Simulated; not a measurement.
# Two states of CrF3

```yaml
crystal:
  lattice:
    - [2.29109, 1.32276, 4.33763]
    - [-2.29109, 1.32276, 4.33763]
    - [0.00000, -2.64552, 4.33763]
  atoms:
    - { symbol: Cr, position: [0.00000, 0.00000, 0.00000] }
    - { symbol: Cr, position: [0.50000, 0.50000, 0.50000] }
    - { symbol: F, position: [0.91000, 0.59000, 0.25000] }
    - { symbol: F, position: [0.25000, 0.91000, 0.59000] }
    - { symbol: F, position: [0.59000, 0.25000, 0.91000] }
    - { symbol: F, position: [0.09000, 0.41000, 0.75000] }
    - { symbol: F, position: [0.75000, 0.09000, 0.41000] }
    - { symbol: F, position: [0.41000, 0.75000, 0.09000] }
```

Single point with r2SCAN, with U_eff = 1.11 eV on Cr d (all-electron-ortho-atomic projectors). Cutoff 500 eV, PAW datasets, 5×5×5 Γ-centred k mesh, fermi-dirac filling (width 0.1 eV).

State A: Cr1 up, Cr2 up (collinear spin). State B: Cr1 up, Cr2 down (collinear spin).

Question: Compare the two self-consistent states.

Answer: State B is lower by 1.5 meV an atom at zero smearing.

| state | free energy (meV/atom) | largest moment in a small sphere (μB) | net moment (μB/cell) | gap on mesh (eV) | pressure (GPa) | largest force (eV/Å) |
| --- | --- | --- | --- | --- | --- | --- |
| A | 1.5 | 2.36 | 6.00 | 3.23 | 18.6 | 0.46 |
| B | 0.0 | 2.33 | 0.00 | 3.83 | 18.1 | 0.41 |

Origin: a database entry at a rescaled volume. Caveats: atoms or cell far from equilibrium; an odd or shifted mesh can miss the band edges, so this level's true gap may be smaller.

Of two timed runs behind this (inputs of 8 atoms), the shorter took 54 s of wall time and the longer 65 s, on one thread (processor not recorded). The program was a development build.
